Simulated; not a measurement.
All numbers below come from an electronic-structure code, DFT PBEsol, scalar-relativistic, plane waves, PAW. Settings: cutoff 420 eV, Γ-centred meshes no coarser than 0.19 Å⁻¹ for metals and 0.3 Å⁻¹ for insulators (2π included), Gaussian smearing.

All energies are static (0 K, no zero-point motion). Only the structures computed here compete, so a lower one can exist. For metals, differences of a few meV/atom aren't resolved. No run with spin kept a moment.

17 distinct structures were compared, and only named types are asked about.

Task: Which is lower for V, the omega or the alpha-mercury structure, and by how much?

Result: The omega structure, by 122 meV/atom. It takes 13.1 Å³/atom against 13.2.

Task: Which is lower for V, the beta-tungsten (A15) or the indium (bct) structure, and by how much?

Result: The beta-tungsten (A15) structure, by 43 meV/atom. It takes 13.2 Å³/atom against 13.1.

Task: Which is lower for V, the hcp or the omega structure, and by how much?

Result: The omega structure, by 134 meV/atom. It takes 13.1 Å³/atom against 13.3.

Cost: 27 of the runs behind this (PBEsol cell relaxation) took 2.4 s to 5.7 min of wall time each (median 54 s), on 1 to 4 threads of Intel Xeon 6975P-C (Granite Rapids) or Intel Xeon Platinum 8259CL (Skylake/Cascade Lake), where recorded. Some hosts were shared, and the program was a development build.
